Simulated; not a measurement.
Crystal: Ti2Cd.

```xyz
3
Lattice="-1.4325 1.4325 6.7100 1.4325 -1.4325 6.7100 1.4325 1.4325 -6.7100" Properties=species:S:1:pos:R:3 pbc="T T T"
Cd    0.0000    0.0000    0.0000
Ti    0.0000    0.0000    9.0719
Ti    0.0000    0.0000    4.3481
```

```yaml
Program: an electronic-structure code
Task: relaxation of cell and atoms
Functional: PBEsol
Potentials_or_basis: built-in PAW
Cutoff: "420 eV (not typed: the program's choice for these potentials)"
k_mesh: 13 × 13 × 13
Occupations: fermi-dirac, width 0.05 eV
Spin: no spin polarisation
```

At the start: volume 18.36 Å³/atom.

Problem. How do energy, volume and symmetry change on relaxing?

Solution. It ends after 5 steps and the volume is 17.61 Å³/atom (-4.1 %); space group I4/mmm (No. 139, to 0.05 Å).

Step by step:
| step | energy change (eV) | largest force (eV/Å) | volume (Å³) |
| --- | --- | --- | --- |
| 1 | 0.0000 | 0.2110 | 55.08 |
| 2 | -0.0328 | 0.0179 | 52.98 |
| 3 | -0.0331 | 0.0012 | 52.80 |
| 4 | -0.0331 | 0.0007 | 52.82 |
| 5 | -0.0327 | 0.0006 | 52.82 |

Final structure:
```
Cd Ti
1.0
    -1.41150    1.41150    6.62754
     1.41150   -1.41150    6.62754
     1.41150    1.41150   -6.62754
Cd Ti
1 2
Direct
  0.00000 0.00000 0.00000
  0.67640 0.67640 0.00000
  0.32360 0.32360 0.00000
```

Caveat: the plane-wave basis is chosen anew once the cell has moved, so the energies of steps on either side of that aren't comparable; the PAW data sets come from PBE, with cores solved anew for the run's functional, which leaves a small shift of forces and pressure.

Cost: the PBEsol cell relaxation behind this (3 atoms in its input) took 40 s of wall time on 2 threads of Arm Neoverse V2, with a peak memory of 0.52 GiB. Command: `dft run input.yaml --threads 2 --pin off --max-ram 5632MiB --backend cpu --events-out ev --progress --plain --runs-dir out`. The host was shared, and the program was a development build.
